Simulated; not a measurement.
# CaIrO3: the effect of functional

Crystal: CaIrO3.

```
CELL_PARAMETERS angstrom
1.57330 -4.93450 0.00000
1.57330 4.93450 0.00000
0.00000 0.00000 7.30190
ATOMIC_POSITIONS crystal
Ir 0.00000 0.00000 0.00000
Ir 0.00000 0.00000 0.50000
Ca 0.75020 0.24980 0.25000
Ca 0.24980 0.75020 0.75000
O 0.62760 0.37240 0.55050
O 0.37240 0.62760 0.05050
O 0.37240 0.62760 0.44950
O 0.62760 0.37240 0.94950
O 0.07560 0.92440 0.25000
O 0.92440 0.07560 0.75000
```

Alike in all runs:

| Property | Result |
| --- | --- |
| Program | unnamed code |
| Task | band structure |
| Potentials or basis | built-in PAW |
| Cutoff | 420 eV (not typed: the program's choice for these potentials) |
| k mesh | 7 × 7 × 3 |
| Occupations | fermi-dirac, width 0.05 eV |
| Spin | no spin polarisation |

| functional | pressure (GPa) | largest force (eV/Å) |
| --- | --- | --- |
| LDA | -10.0 | 0.55 |
| PBE | ? | ? |
| PBEsol | -4.0 | 0.38 |

**Question.** What does the run with functional PBE give?

**Answer.** Pressure 3.8 GPa; largest force 0.11 eV/Å.

Caveats: the PAW data sets come from PBE, with cores solved anew for the run's functional, which leaves a small shift of forces and pressure (some runs).

Wall time of the runs with 10 atoms in the input: PBE band structure, 11 s; LDA band structure, 11 s; PBEsol band structure, 12 s. They ran on 4 threads of Arm Neoverse V2. This isn't a like-for-like benchmark. The hosts were shared, so the times are rough. The program was a development build.
